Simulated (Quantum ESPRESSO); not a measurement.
# PrSb (Fm-3m) in Quantum ESPRESSO: notebook, part 2 of 3

Quantum ESPRESSO 7.5. The steps go on from the part before.

**2. Wannier functions, PBE, collinear spin, ferromagnetic start**

File pw.in:

```
&CONTROL
  calculation = 'scf'
  prefix = 'pwscf'
  outdir = './tmp'
  pseudo_dir = './pseudo'
  tprnfor = .true.
  tstress = .true.
  disk_io = 'low'
/
&SYSTEM
  ibrav = 0
  nat = 2
  ntyp = 2
  ecutwfc = 50
  ecutrho = 300
  nbnd = 24
  occupations = 'smearing'
  smearing = 'fd'
  degauss = 0.00367493
  nspin = 2
  starting_magnetization(1) = 0.1538
  starting_magnetization(2) = 0
/
&ELECTRONS
  conv_thr = 4d-10
  electron_maxstep = 120
  mixing_beta = 0.3
/
ATOMIC_SPECIES
Pr   140.9077 Pr.GGA_PBE-JTH.UPF
Sb   121.7600 Sb.GGA_PBE-JTH.UPF
CELL_PARAMETERS angstrom
   0.0000000000    3.1805000000    3.1805000000
   3.1805000000    0.0000000000    3.1805000000
   3.1805000000    3.1805000000    0.0000000000
ATOMIC_POSITIONS crystal
Pr     0.0000000000    0.0000000000    0.0000000000
Sb     0.5000000000    0.5000000000    0.5000000000
K_POINTS automatic
5 5 5 0 0 0
```

File nscf.in:

```
&CONTROL
  calculation = 'nscf'
  prefix = 'pwscf'
  outdir = './tmp'
  pseudo_dir = './pseudo'
  disk_io = 'low'
/
&SYSTEM
  ibrav = 0
  nat = 2
  ntyp = 2
  ecutwfc = 50
  ecutrho = 300
  nbnd = 38
  occupations = 'smearing'
  smearing = 'fd'
  degauss = 0.00367493
  nspin = 2
  starting_magnetization(1) = 0.1538
  starting_magnetization(2) = 0
  nosym = .true.
  noinv = .true.
/
&ELECTRONS
  conv_thr = 1d-09
  electron_maxstep = 120
  mixing_beta = 0.3
  diago_full_acc = .true.
/
ATOMIC_SPECIES
Pr   140.9077 Pr.GGA_PBE-JTH.UPF
Sb   121.7600 Sb.GGA_PBE-JTH.UPF
CELL_PARAMETERS angstrom
   0.0000000000    3.1805000000    3.1805000000
   3.1805000000    0.0000000000    3.1805000000
   3.1805000000    3.1805000000    0.0000000000
ATOMIC_POSITIONS crystal
Pr     0.0000000000    0.0000000000    0.0000000000
Sb     0.5000000000    0.5000000000    0.5000000000
K_POINTS crystal
64
  0.00000000   0.00000000   0.00000000 1.56250000e-02
  0.00000000   0.00000000   0.25000000 1.56250000e-02
  0.00000000   0.00000000   0.50000000 1.56250000e-02
  0.00000000   0.00000000   0.75000000 1.56250000e-02
  0.00000000   0.25000000   0.00000000 1.56250000e-02
  0.00000000   0.25000000   0.25000000 1.56250000e-02
[... 56 lines left out ...]
  0.75000000   0.75000000   0.50000000 1.56250000e-02
  0.75000000   0.75000000   0.75000000 1.56250000e-02
```

File pw2wan_up.in:

```
&INPUTPP
  prefix = 'pwscf'
  outdir = './tmp'
  seedname = 'w_up'
  write_mmn = .true.
  write_amn = .true.
  spin_component = 'up'
/
```

File pw2wan_dn.in:

```
&INPUTPP
  prefix = 'pwscf'
  outdir = './tmp'
  seedname = 'w_dn'
  write_mmn = .true.
  write_amn = .true.
  spin_component = 'down'
/
```

File bands.in:

```
&CONTROL
  calculation = 'bands'
  prefix = 'pwscf'
  outdir = './tmp'
  pseudo_dir = './pseudo'
  disk_io = 'low'
/
&SYSTEM
  ibrav = 0
  nat = 2
  ntyp = 2
  ecutwfc = 50
  ecutrho = 300
  nbnd = 38
  occupations = 'smearing'
  smearing = 'fd'
  degauss = 0.00367493
  nspin = 2
  starting_magnetization(1) = 0.1538
  starting_magnetization(2) = 0
/
&ELECTRONS
  conv_thr = 1d-08
  electron_maxstep = 120
  mixing_beta = 0.3
  diago_full_acc = .true.
/
ATOMIC_SPECIES
Pr   140.9077 Pr.GGA_PBE-JTH.UPF
Sb   121.7600 Sb.GGA_PBE-JTH.UPF
CELL_PARAMETERS angstrom
   0.0000000000    3.1805000000    3.1805000000
   3.1805000000    0.0000000000    3.1805000000
   3.1805000000    3.1805000000    0.0000000000
ATOMIC_POSITIONS crystal
Pr     0.0000000000    0.0000000000    0.0000000000
Sb     0.5000000000    0.5000000000    0.5000000000
K_POINTS crystal
77
  0.00000000   0.00000000   0.00000000 1
  0.04166700   0.00000000   0.04166700 1
  0.08333300   0.00000000   0.08333300 1
  0.12500000   0.00000000   0.12500000 1
  0.16666700   0.00000000   0.16666700 1
  0.20833300   0.00000000   0.20833300 1
[... 69 lines left out ...]
  0.53125000   0.06250000   0.53125000 1
  0.50000000   0.00000000   0.50000000 1
```

File w_up.win:

```
num_wann = 20
num_bands = 32
guiding_centres = true
dis_froz_max = 11.51
dis_num_iter = 600
dis_mix_ratio = 0.5
dis_conv_tol = 1.0d-9
num_iter = 400
conv_tol = 1.0d-9
conv_window = 4
num_print_cycles = 40
fermi_energy = 10.505
bands_plot = true
write_hr = true
mp_grid = 4 4 4
exclude_bands = 1-6
spin = up
begin projections
Pr: s;p;d;f
Sb: s;p
end projections
begin unit_cell_cart
ang
  0.0000000000   3.1805000000   3.1805000000
  3.1805000000   0.0000000000   3.1805000000
  3.1805000000   3.1805000000   0.0000000000
end unit_cell_cart
begin atoms_frac
Pr   0.0000000000   0.0000000000   0.0000000000
Sb   0.5000000000   0.5000000000   0.5000000000
end atoms_frac
begin kpoint_path
G   0.0000000000   0.0000000000   0.0000000000  X   0.5000000000   0.0000000000   0.5000000000
X   0.5000000000   0.0000000000   0.5000000000  W   0.5000000000   0.2500000000   0.7500000000
W   0.5000000000   0.2500000000   0.7500000000  K   0.3750000000   0.3750000000   0.7500000000
K   0.3750000000   0.3750000000   0.7500000000  G   0.0000000000   0.0000000000   0.0000000000
G   0.0000000000   0.0000000000   0.0000000000  L   0.5000000000   0.5000000000   0.5000000000
L   0.5000000000   0.5000000000   0.5000000000  U   0.6250000000   0.2500000000   0.6250000000
U   0.6250000000   0.2500000000   0.6250000000  W   0.5000000000   0.2500000000   0.7500000000
W   0.5000000000   0.2500000000   0.7500000000  L   0.5000000000   0.5000000000   0.5000000000
L   0.5000000000   0.5000000000   0.5000000000  K   0.3750000000   0.3750000000   0.7500000000
U   0.6250000000   0.2500000000   0.6250000000  X   0.5000000000   0.0000000000   0.5000000000
end kpoint_path
bands_num_points = 12
begin kpoints
  0.00000000   0.00000000   0.00000000
  0.00000000   0.00000000   0.25000000
  0.00000000   0.00000000   0.50000000
  0.00000000   0.00000000   0.75000000
  0.00000000   0.25000000   0.00000000
  0.00000000   0.25000000   0.25000000
[... 56 lines left out ...]
  0.75000000   0.75000000   0.50000000
  0.75000000   0.75000000   0.75000000
end kpoints
```

File w_dn.win:

```
num_wann = 20
num_bands = 32
guiding_centres = true
dis_froz_max = 12.51
dis_num_iter = 600
dis_mix_ratio = 0.5
dis_conv_tol = 1.0d-9
num_iter = 400
conv_tol = 1.0d-9
conv_window = 4
num_print_cycles = 40
fermi_energy = 10.505
bands_plot = true
write_hr = true
mp_grid = 4 4 4
exclude_bands = 1-6
spin = down
begin projections
Pr: s;p;d;f
Sb: s;p
end projections
begin unit_cell_cart
ang
  0.0000000000   3.1805000000   3.1805000000
  3.1805000000   0.0000000000   3.1805000000
  3.1805000000   3.1805000000   0.0000000000
end unit_cell_cart
begin atoms_frac
Pr   0.0000000000   0.0000000000   0.0000000000
Sb   0.5000000000   0.5000000000   0.5000000000
end atoms_frac
begin kpoint_path
G   0.0000000000   0.0000000000   0.0000000000  X   0.5000000000   0.0000000000   0.5000000000
X   0.5000000000   0.0000000000   0.5000000000  W   0.5000000000   0.2500000000   0.7500000000
W   0.5000000000   0.2500000000   0.7500000000  K   0.3750000000   0.3750000000   0.7500000000
K   0.3750000000   0.3750000000   0.7500000000  G   0.0000000000   0.0000000000   0.0000000000
G   0.0000000000   0.0000000000   0.0000000000  L   0.5000000000   0.5000000000   0.5000000000
L   0.5000000000   0.5000000000   0.5000000000  U   0.6250000000   0.2500000000   0.6250000000
U   0.6250000000   0.2500000000   0.6250000000  W   0.5000000000   0.2500000000   0.7500000000
W   0.5000000000   0.2500000000   0.7500000000  L   0.5000000000   0.5000000000   0.5000000000
L   0.5000000000   0.5000000000   0.5000000000  K   0.3750000000   0.3750000000   0.7500000000
U   0.6250000000   0.2500000000   0.6250000000  X   0.5000000000   0.0000000000   0.5000000000
end kpoint_path
bands_num_points = 12
begin kpoints
  0.00000000   0.00000000   0.00000000
  0.00000000   0.00000000   0.25000000
  0.00000000   0.00000000   0.50000000
  0.00000000   0.00000000   0.75000000
  0.00000000   0.25000000   0.00000000
  0.00000000   0.25000000   0.25000000
[... 56 lines left out ...]
  0.75000000   0.75000000   0.50000000
  0.75000000   0.75000000   0.75000000
end kpoints
```

Potentials or basis: JTH 2.0 PBE.

The run is started by

```console
$ OMP_NUM_THREADS=1 pw.x -in pw.in > pw.out
$ OMP_NUM_THREADS=1 pw.x -in nscf.in > nscf.out
$ wannier90.x -pp w_up
$ OMP_NUM_THREADS=1 pw2wannier90.x -in pw2wan_up.in > pw2wan_up.out
$ wannier90.x w_up
$ wannier90.x -pp w_dn
$ OMP_NUM_THREADS=1 pw2wannier90.x -in pw2wan_dn.in > pw2wan_dn.out
$ wannier90.x w_dn
$ OMP_NUM_THREADS=1 pw.x -in bands.in > bands.out
```

pw.out:

```text
This program is part of the open-source Quantum ESPRESSO suite
     for quantum simulation of materials; please cite
         "P. Giannozzi et al., J. Phys.:Condens. Matter 21 395502 (2009);
         "P. Giannozzi et al., J. Phys.:Condens. Matter 29 465901 (2017);
         "P. Giannozzi et al., J. Chem. Phys. 152 154105 (2020);
     in publications or presentations arising from this work. More details at

     file Pr.GGA_PBE-JTH.UPF: wavefunction(s)  6S 5P 0P 5D 0D 4F 0F renormalized
     file Sb.GGA_PBE-JTH.UPF: wavefunction(s)  0S 0P 4D 0D renormalized
     Message from routine setup:
     using ibrav=0 with symmetry is DISCOURAGED, use correct ibrav instead

     G-vector sticks info
     --------------------
     sticks:   dense  smooth     PW     G-vecs:    dense   smooth      PW
     Sum        1495    1003    301                38157    20827    3383

     Using Slab Decomposition

     bravais-lattice index     =            0
     lattice parameter (alat)  =       8.4998  a.u.
     unit-cell volume          =     434.2230 (a.u.)^3
     number of atoms/cell      =            2
     number of atomic types    =            2
     number of electrons       =        28.00
     number of Kohn-Sham states=           24
     kinetic-energy cutoff     =      50.0000  Ry
     charge density cutoff     =     300.0000  Ry
     scf convergence threshold =      4.0E-10
     mixing beta               =       0.3000
     number of iterations used =            8  plain     mixing
     Exchange-correlation= SLA PW PBX PBC
                           (   1   4   3   4   0   0   0)

     celldm(1)=   8.499811  celldm(2)=   0.000000  celldm(3)=   0.000000
     celldm(4)=   0.000000  celldm(5)=   0.000000  celldm(6)=   0.000000

     crystal axes: (cart. coord. in units of alat)
               a(1) = (   0.000000   0.707107   0.707107 )
               a(2) = (   0.707107   0.000000   0.707107 )
               a(3) = (   0.707107   0.707107   0.000000 )

     reciprocal axes: (cart. coord. in units 2 pi/alat)
               b(1) = ( -0.707107  0.707107  0.707107 )
               b(2) = (  0.707107 -0.707107  0.707107 )
               b(3) = (  0.707107  0.707107 -0.707107 )

     PseudoPot. # 1 for Pr read from file:
     Pr.GGA_PBE-JTH.UPF
     Pseudo is Projector augmented-wave + core cor, Zval = 13.0
     Generated using ATOMPAW code
     Shape of augmentation charge: SINC**2
     Using radial grid of 1103 points,  8 beta functions with:
                l(1) =   0
                l(2) =   0
                l(3) =   1
                l(4) =   1
                l(5) =   2
                l(6) =   2
                l(7) =   3
                l(8) =   3
     Q(r) pseudized with 0 coefficients

     PseudoPot. # 2 for Sb read from file:
     Sb.GGA_PBE-JTH.UPF
     Pseudo is Projector augmented-wave + core cor, Zval = 15.0
     Generated using ATOMPAW code
     Shape of augmentation charge: BESSEL
     Using radial grid of 1092 points,  6 beta functions with:
                l(1) =   0
                l(2) =   0
                l(3) =   1
                l(4) =   1
                l(5) =   2
                l(6) =   2
     Q(r) pseudized with 0 coefficients

     atomic species   valence    mass     pseudopotential
     Pr               13.00   140.90770     Pr( 1.00)
     Sb               15.00   121.76000     Sb( 1.00)

     Starting magnetic structure
     atomic species   magnetization
     Pr              0.154
     Sb              0.000

     48 Sym. Ops., with inversion, found

   Cartesian axes

     site n.     atom                  positions (alat units)
         1        Pr     tau(   1) = (   0.0000000   0.0000000   0.0000000  )
         2        Sb     tau(   2) = (   0.7071068   0.7071068   0.7071068  )

     number of k points=    10  Fermi-Dirac smearing, width (Ry)=  0.0037
                       cart. coord. in units 2pi/alat
        k(    1) = (   0.0000000   0.0000000   0.0000000), wk =   0.0080000
        k(    2) = (   0.1414214   0.1414214  -0.1414214), wk =   0.0640000
        k(    3) = (   0.2828427   0.2828427  -0.2828427), wk =   0.0640000
        k(    4) = (   0.2828427  -0.0000000   0.0000000), wk =   0.0480000
        k(    5) = (   0.4242641   0.1414214  -0.1414214), wk =   0.1920000
        k(    6) = (  -0.1414214  -0.4242641   0.4242641), wk =   0.1920000
        k(    7) = (   0.0000000  -0.2828427   0.2828427), wk =   0.0960000
        k(    8) = (   0.5656854  -0.0000000   0.0000000), wk =   0.0480000
        k(    9) = (   0.0000000  -0.5656854   0.5656854), wk =   0.0960000
        k(   10) = (  -0.1414214  -0.4242641   0.7071068), wk =   0.1920000

     Dense  grid:    38157 G-vectors     FFT dimensions: (  48,  48,  48)

     Smooth grid:    20827 G-vectors     FFT dimensions: (  40,  40,  40)

     Generating pointlists ...
     new r_m :   0.2917 (alat units)  2.4792 (a.u.) for type    1
     new r_m :   0.2917 (alat units)  2.4792 (a.u.) for type    2

     Initial potential from superposition of free atoms

     starting charge      27.9920, renormalised to      28.0000
     Starting wfcs are   50 randomized atomic wfcs

     Self-consistent Calculation

     iteration #  1     ecut=    50.00 Ry     beta= 0.30
     Davidson diagonalization with overlap
     ethr =  1.00E-02,  avg # of iterations =  1.6

     Threshold (ethr) on eigenvalues was too large:
     Diagonalizing with lowered threshold

     Davidson diagonalization with overlap
     ethr =  2.35E-04,  avg # of iterations =  2.5

     total energy              =    -984.29584414 Ry
     estimated scf accuracy    <       0.06092715 Ry
[... 144 lines left out ...]
     iteration # 16     ecut=    50.00 Ry     beta= 0.30
     Davidson diagonalization with overlap
     ethr =  7.17E-11,  avg # of iterations =  2.1

     Magnetic moment per site  (integrated on atomic sphere of radius R)
     atom   1 (R=0.292)  charge= 10.5697  magn=  2.0182
     atom   2 (R=0.292)  charge= 13.5560  magn= -0.0808

     End of self-consistent calculation

 ------ SPIN UP ------------

          k = 0.0000 0.0000 0.0000 (  2637 PWs)   bands (ev):

   -25.5019 -17.3047 -17.3047 -17.2734 -17.2734 -17.2734  -7.4021  -7.4021
    -7.4021   1.2797   9.8963   9.8963   9.8963  10.1236  11.1486  11.1486
    11.1486  11.7275  11.7275  11.7275  12.2241  12.2241  12.2241  12.4477

          k = 0.1414 0.1414-0.1414 (  2623 PWs)   bands (ev):
[... 49 lines left out ...]
   -25.4869 -17.3057 -17.3013 -17.2728 -17.2713 -17.2698  -7.5768  -7.5150
    -7.4560   2.3175   8.1558   9.0182   9.0187  10.2491  10.4755  10.5002
    10.5611  10.9901  11.0179  11.1973  12.7348  13.6491  14.2704  14.5756

 ------ SPIN DOWN ----------

          k = 0.0000 0.0000 0.0000 (  2637 PWs)   bands (ev):

   -24.5636 -17.3190 -17.3190 -17.2885 -17.2885 -17.2885  -6.6917  -6.6917
    -6.6917   1.2467  10.5957  10.5957  10.5957  11.9190  11.9190  11.9190
    11.9745  11.9745  11.9745  12.3748  12.6368  12.6369  13.0303  13.0303

          k = 0.1414 0.1414-0.1414 (  2623 PWs)   bands (ev):
[... 49 lines left out ...]
   -24.5468 -17.3198 -17.3150 -17.2879 -17.2864 -17.2849  -6.8898  -6.8178
    -6.7532   2.2740   8.2096   9.0590   9.1101  11.6004  11.7366  11.9240
    11.9307  12.0056  12.0847  12.6349  13.1293  13.9925  14.5143  15.0002

     the Fermi energy is    10.5050 ev

!    total energy              =    -984.34687681 Ry
     total all-electron energy =      -984.346877 Ry
     estimated scf accuracy    <          4.3E-11 Ry
     smearing contrib. (-TS)   =      -0.00572211 Ry
     internal energy E=F+TS    =    -984.34115470 Ry

     The total energy is F=E-TS. E is the sum of the following terms:
     one-electron contribution =     -93.98997079 Ry
     hartree contribution      =      66.69684190 Ry
     xc contribution           =     -32.59052128 Ry
     ewald contribution        =    -185.63475682 Ry
     one-center paw contrib.   =    -738.82274771 Ry

     total magnetization       =     1.97 Bohr mag/cell
     absolute magnetization    =     2.18 Bohr mag/cell

     convergence has been achieved in  16 iterations

     Forces acting on atoms (cartesian axes, Ry/au):

     atom    1 type  1   force =     0.00000000    0.00000000    0.00000000
     atom    2 type  2   force =     0.00000000   -0.00000000   -0.00000000

     Total force =     0.000000     Total SCF correction =     0.000000

     Computing stress (Cartesian axis) and pressure

          total   stress  (Ry/bohr**3)                   (kbar)     P=       12.70
   0.00008636   0.00000000   0.00000000           12.70        0.00        0.00
   0.00000000   0.00008636   0.00000000            0.00       12.70        0.00
   0.00000000   0.00000000   0.00008636            0.00        0.00       12.70

=------------------------------------------------------------------------------=
   JOB DONE.
=------------------------------------------------------------------------------=
```

Run time: 12 min. Hardware: 1 thread of Arm Neoverse V1, shared host; peak memory 0.42 GiB.

What came out:

```
Free energy                                           : -13392.7215 eV
Pressure                                              : 1.3 GPa
Band gap on the k mesh                                : none (metal or under the smearing width)
Net moment                                            : 1.97 μB per cell
Absolute moment                                       : 2.18 μB per cell
Site moments                                          : Pr +2.02; Sb -0.08 μB
Valence electrons inside the program's atomic spheres : Pr 10.57; Sb 13.56
Total Wannier spread                                  : 54.21 Å² over 40 functions
RMS miss of the Wannier bands                         : 0.069 eV
```

Levels at the corners of the path, in eV from the Fermi level:
Spin up:
| point | band 13 | band 14 | band 15 | band 16 | band 17 | band 18 |
| --- | --- | --- | --- | --- | --- | --- |
| Γ | -0.61 | -0.38 | 0.64 | 0.64 | 0.64 | 1.22 |
| X | -0.68 | -0.37 | -0.25 | -0.01 | 0.23 | 0.23 |
| W | -1.64 | -0.25 | -0.03 | -0.03 | 0.05 | 0.50 |
| K | -1.15 | -0.25 | -0.04 | -0.01 | 0.07 | 0.43 |
| Γ | -0.61 | -0.38 | 0.64 | 0.64 | 0.64 | 1.22 |
| L | -1.71 | -0.30 | 0.00 | 0.03 | 0.03 | 0.51 |
| U | -1.15 | -0.25 | -0.04 | -0.01 | 0.07 | 0.43 |
| W | -1.64 | -0.25 | -0.03 | -0.03 | 0.05 | 0.50 |
| L | -1.71 | -0.30 | 0.00 | 0.03 | 0.03 | 0.51 |
| K | -1.15 | -0.25 | -0.04 | -0.01 | 0.07 | 0.43 |
| U | -1.15 | -0.25 | -0.04 | -0.01 | 0.07 | 0.43 |
| X | -0.68 | -0.37 | -0.25 | -0.01 | 0.23 | 0.23 |
Spin down:
| point | band 11 | band 12 | band 13 | band 14 | band 15 | band 16 |
| --- | --- | --- | --- | --- | --- | --- |
| Γ | 0.09 | 0.09 | 0.09 | 1.41 | 1.41 | 1.41 |
| X | -1.76 | -0.43 | -0.43 | -0.15 | 1.27 | 1.42 |
| W | -1.88 | -1.56 | -1.56 | 1.18 | 1.18 | 1.44 |
| K | -2.01 | -1.70 | -1.08 | 0.89 | 1.26 | 1.42 |
| Γ | 0.09 | 0.09 | 0.09 | 1.41 | 1.41 | 1.41 |
| L | -3.47 | -1.68 | -1.68 | 1.24 | 1.24 | 1.36 |
| U | -2.01 | -1.70 | -1.08 | 0.89 | 1.26 | 1.42 |
| W | -1.88 | -1.56 | -1.56 | 1.18 | 1.18 | 1.44 |
| L | -3.47 | -1.68 | -1.68 | 1.24 | 1.24 | 1.36 |
| K | -2.01 | -1.70 | -1.08 | 0.89 | 1.26 | 1.42 |
| U | -2.01 | -1.70 | -1.08 | 0.89 | 1.26 | 1.42 |
| X | -1.76 | -0.43 | -0.43 | -0.15 | 1.27 | 1.42 |

Spin up: Wannier functions:
| function | nearest atom | distance (Å) | spread (Å²) | on-site energy from the reference level (eV) |
| --- | --- | --- | --- | --- |
| 1 | 1 Pr | 2.26 | 5.99 | 4.85 |
| 2 | 1 Pr | 0.45 | 0.96 | -2.99 |
| 3 | 1 Pr | 0.42 | 0.85 | -2.08 |
| 4 | 1 Pr | 0.44 | 0.92 | -2.26 |
| 5 | 1 Pr | 0.42 | 0.87 | -1.61 |
| 6 | 1 Pr | 0.49 | 0.92 | -2.98 |
| 7 | 1 Pr | 0.47 | 0.94 | -2.39 |
| 8 | 1 Pr | 0.44 | 0.92 | -1.34 |
| 9 | 1 Pr | 0.49 | 0.92 | -2.97 |
| 10 | 1 Pr | 0.50 | 0.96 | -2.16 |
| 11 | 1 Pr | 0.47 | 0.98 | -2.90 |
| 12 | 1 Pr | 0.49 | 0.95 | -2.46 |
| 13 | 1 Pr | 0.48 | 0.94 | -2.09 |
| 14 | 1 Pr | 0.03 | 0.58 | -0.22 |
| 15 | 1 Pr | 0.47 | 0.95 | -2.58 |
| 16 | 1 Pr | 0.48 | 0.95 | -1.93 |
| 17 | 2 Sb | 0.74 | 1.76 | -1.64 |
| 18 | 2 Sb | 0.71 | 1.80 | -1.74 |
| 19 | 2 Sb | 0.74 | 1.74 | -1.58 |
| 20 | 2 Sb | 0.74 | 1.74 | -1.60 |
Spin down: Wannier functions:
```tsv
function	nearest atom	distance (Å)	spread (Å²)	on-site energy from the reference level (eV)
1	1 Pr	2.26	6.00	4.95
2	1 Pr	0.47	1.01	-2.81
3	1 Pr	0.46	0.97	-1.93
4	1 Pr	0.46	0.92	-1.58
5	1 Pr	0.41	0.92	-0.95
6	1 Pr	0.48	0.99	-1.34
7	1 Pr	0.49	0.97	-2.08
8	1 Pr	0.44	0.96	-0.49
9	1 Pr	0.51	1.00	-2.06
10	1 Pr	0.56	1.05	-1.38
11	1 Pr	0.54	1.03	-1.71
12	1 Pr	0.49	1.03	-2.26
13	1 Pr	0.48	0.98	-1.30
14	1 Pr	0.09	0.70	1.83
15	1 Pr	0.49	1.00	-0.90
16	1 Pr	0.46	0.98	-1.66
17	2 Sb	0.71	1.75	-1.62
18	2 Sb	0.72	1.74	-1.60
19	2 Sb	0.69	1.80	-1.73
20	2 Sb	0.72	1.75	-1.59
```

Parts of the spread (Å²): spin up: invariant 18.51, diagonal 4.192, off-diagonal 3.93, total 26.63; spin down: invariant 19.12, diagonal 4.181, off-diagonal 4.28, total 27.57. Against the direct bands the interpolation misses by 69 meV (root mean square) and 679 meV at most, for states up to 1 eV over the reference level.

Caveat: the k mesh is coarse; the magnetic or orbital state may not be the lowest; spin-orbit coupling is left out, which moves the levels of the heavy elements; the Wannier minimisation didn't converge; without U or exact exchange the f levels are misplaced, which can close gaps and shift moments and volumes. The state reached can hang on the start; a lower one may exist.

[end of part 2 of 3]
